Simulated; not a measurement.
# P vacancy in BP

The calculation used an electronic-structure code, DFT PBE, scalar-relativistic, plane waves, PAW. (420 eV cutoff, 3×3×3 k-mesh, Gaussian smearing of 0.01 eV, collinear spin in charge 0, +2 alone)

Host crystal, relaxed:

```yaml
crystal:
  lattice:
    - [3.19974, 0.00000, 0.00000]
    - [-1.59987, 2.77106, 0.00000]
    - [0.00000, 0.00000, 5.30562]
  atoms:
    - { symbol: B, position: [0.66667, 0.33333, 0.50038] }
    - { symbol: B, position: [0.33333, 0.66667, 0.00038] }
    - { symbol: P, position: [0.66667, 0.33333, 0.87462] }
    - { symbol: P, position: [0.33333, 0.66667, 0.37462] }
```

Supercell of 48 atoms, rows in host cell vectors: 0 -2 -1; -2 0 -1; 2 2 -1. Atoms relax at the host's cell, keeping the symmetry that the supercell leaves at the site. The cell is small, so energies carry finite-size errors of tenths of an eV. The host's Kohn–Sham gap is 1.08 eV. Atoms are taken from and returned to the elements' standard states. Charged cells are corrected for image charges with the computed static dielectric tensor (mean 9.2) and aligned with the host's potential at far atoms (alignment terms reach 1.20 eV; the program doubts the alignment in some charges, where it is up to 1.20 eV). No band-filling term is added, and the Fermi level counts from the host's valence band top.

Defect: P vacancy at (0.667, 0.333, 0.875) of the host cell.

**Question.** What is the formation energy of the neutral defect?

**Answer.** 5.80 eV.

**Question.** Does the neutral defect carry a moment, and how do its surroundings relax?

**Answer.** It changes the cell's moment by 1.00 μB. The nearest neighbours before are 3 B at 1.96 Å, 1 B at 1.99 Å; after relaxation the atoms near the site are 3 B at 2.07 Å, 1 B at 2.12 Å; the largest move is 0.14 Å.

**Question.** Charges +2, +1, 0 were computed. Which is stable where in the gap?

**Answer.** Among the charges computed the stable one is +1 at the valence band top, changing to 0 at 0.38 eV. In charge +2 the extra carrier would gain by moving to a band edge of the host, so it isn't bound in the gap. In charge +2, 0 the cell has partly filled bands: a level of the defect may be part filled, the carrier may sit in the host's bands, or levels may cross between the k points, so transitions that involve it are doubtful. Without the alignment that the program doubts, the level (+1/0) would lie at -0.14 eV, outside the gap, so these runs don't decide whether the defect changes charge there. Levels between neighbouring charges: (+2/+1) -1.19 eV, (+1/0) 0.38 eV.

Run times: 6 of the runs behind this (inputs of 4 to 48 atoms) took 0.82 s to 9.3 min of wall time each (median 97 s), on 1 to 8 threads of Arm Neoverse N1 (where recorded). Of these: PBE single point (48 atoms), 36 s on 4 threads; PBE relaxation (3 runs, 47 atoms), 2.6 to 9.3 min each on 4 threads. Launch command of the longest: `dft run input.yaml --threads 4 --pin off --max-ram 8192MiB --backend cpu --events-out ev --progress --plain --runs-dir out`. This isn't a like-for-like benchmark. Some machines were shared with other jobs. The program was a development build.
